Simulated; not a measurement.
## Bi₂Te₃

**The experiment.** The Crystallography Open Database holds a cell as deposited of trigonal Bi2Te3 (space group R-3m), temperature not stated (1993, doi:10.1016/0025-5408(93)90055-I): a, c = 4.395, 30.440 Å, 33.95 Å³/atom.

From “Metavalently bonded tellurides: the essence of improved thermoelectric performance in elemental Te”, 2024, pmc:11014947, for a ceramic of Bi2Te3 at 300 K: band gap 0.14 eV (indirect).

The results are compared with them further down.

The computed numbers are results of PBE, scalar-relativistic (no spin polarisation) in a plane-wave PAW code at 420 eV, Γ-centred 8×8×8 mesh, 0.05 eV Gaussian smearing. The datasets are the program's generated set soft_2.

```
Bi Te
1.0
     2.22481    1.28449   10.64947
    -2.22481    1.28449   10.64947
     0.00000   -2.56899   10.64947
Bi Te
2 3
Direct
  0.39761 0.39761 0.39761
  0.60239 0.60239 0.60239
  0.00000 0.00000 0.00000
  0.21523 0.21523 0.21523
  0.78477 0.78477 0.78477
```

The start was a prototype's sites filled with these elements; the Crystallography Open Database holds the compound in this structure.

The geometry was relaxed with PBE and stays fixed; the gap of the first row includes a band path, the others are on their meshes. A negative pressure means that the level wants a smaller cell.

```csv
level,k-mesh,gap (eV),P (GPa),rough cost (core-min)
PBE,8×8×8,0.50,0.0,–
```

**Question.** And under r²SCAN (8×8×8, 500 eV): gap, pressure?

**Answer.** Gap 0.75 eV, pressure -0.7 GPa; cost of the order of 90 core-seconds.

**Question.** And under HSE06 (4×4×4): gap, pressure?

**Answer.** Gap 0.91 eV, pressure -1.6 GPa; cost of the order of 4 core-minutes.

**Question.** What do the gap and the pressure become under LDA (8×8×8)?

**Answer.** Gap 0.40 eV, pressure -3.3 GPa; cost about 40 core-seconds.

**Question.** And under PBEsol (8×8×8): gap, pressure?

**Answer.** Gap 0.44 eV, pressure -2.2 GPa; cost of the order of 40 core-seconds.

**Question.** And under PBE with spin–orbit coupling (8×8×8): gap, pressure?

**Answer.** Gap 0.06 eV (close to the smearing width), pressure 0.5 GPa; cost about 7 core-minutes.

**Reading the ladder.**

The pressures rise from LDA over PBEsol to PBE. The gradient terms favour an uneven density and so weaken the binding; PBEsol's are smaller than PBE's, and LDA has none.

Spin–orbit coupling narrows the gap on the mesh by 0.45 eV: it mixes and splits the levels near the band edges, and the outer parts move into the gap.

HSE06 widens the gap from 0.50 to 0.91 eV (meshes differ): its quarter of short-range exact exchange removes part of the self-interaction that holds occupied states too high in PBE.

**Against experiment.** PBE gives 4.450, 31.948 Å and 36.52 Å³/atom, +7.6 % in volume (+2.5 % in length) from the database's cell. The axes miss by +1.2 %, +5.0 %. The axes miss by different amounts; where weakly bound layers or chains set an axis, functionals without a dispersion term leave it too long. Spin–orbit coupling, left out, also moves the volume of such heavy elements' compounds. The database's entry may also be off. A measured gap of Bi2Te3 is 0.14 eV (indirect; 300 K; ceramic; “Metavalently bonded tellurides: the essence of improved thermoelectric performance in elemental Te”, 2024, pmc:11014947); the calculated 0.50 eV misses it by +0.36 eV. 2 values of this kind are on record (0.14 to 0.17 eV); this one was drawn at random. Kohn–Sham gaps of semilocal functionals mostly fall below measured ones. Spin–orbit coupling is left out here. Temperature and excitons aren't in the calculation.

Semilocal functionals underestimate band gaps, commonly by a third or more. The structure is layered, and this functional has no dispersion term, so the layers' spacing is poorly fixed, often too long, and so is what hangs on it.

Gaps under 0.15 eV aren't resolved from a metal at this smearing.

The hybrid's mesh is coarser. The hybrid's pressure is less tightly converged. Pressures are a third of the stress tensor's trace; costs are rough, on shared cores (Arm Neoverse V2).

All the scalar-relativistic gaps lie above the measured one, the reverse of the usual semilocal error, so the closeness of LDA's to experiment is no sign of a better functional. What is missing is chiefly the strong spin–orbit coupling of the Bi 6p states. In Bi₂Te₃ it is known to push Bi- and Te-derived p levels of opposite parity past each other at Γ, so that the gap closes and reopens inverted. The net narrowing of 0.45 eV therefore probably understates the shift of the levels, and it can't simply be subtracted from the r²SCAN or HSE06 gap: a wider starting gap opposes the inversion.

The pressure of 0.5 GPa with spin–orbit coupling means that this term favours a larger cell, so its omission doesn't explain PBE's excess volume. Weak attraction between the Te-terminated quintuple layers, missing in PBE, remains a likely cause, particularly for the long c axis. The gaps alone don't establish the topological character, which needs the band parities or surface states.
